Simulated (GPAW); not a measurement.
Crystal: AlIr.

```xyz
2
Lattice="2.9946 0.0000 0.0000 0.0000 2.9946 0.0000 0.0000 0.0000 2.9946" Properties=species:S:1:pos:R:3 pbc="T T T"
Ir    1.4973    1.4973    1.4973
Al    0.0000    0.0000    0.0000
```

The cell comes from a database or a generator and needn't be the stable form of this composition.

Base run:

```yaml
Program: GPAW 26.7.0
Functional: PBEsol
Potentials_or_basis: PAW data sets generated in the run's folder for this functional
Cutoff: 600 eV
Basis: pw
k_mesh: 9 × 9 × 9
Occupations: fermi-dirac, width 0.05 eV
Spin: no spin polarisation
```

Its results: pressure -0.8 GPa.

Q: The run is repeated on the same cell with these changes: functional from PBEsol to LDA; potentials or basis from PAW data sets generated in the run's folder for this functional to the program's PAW data sets (release 1.2.1) made for this functional. What comes out?

A: Pressure -5.9 GPa.

Wall-clock times with 2 atoms in the input: LDA band structure, 28 s; PBEsol band structure, 32 s. They ran on one thread of Arm Neoverse V2. This isn't a like-for-like benchmark. The hosts were shared with other jobs.
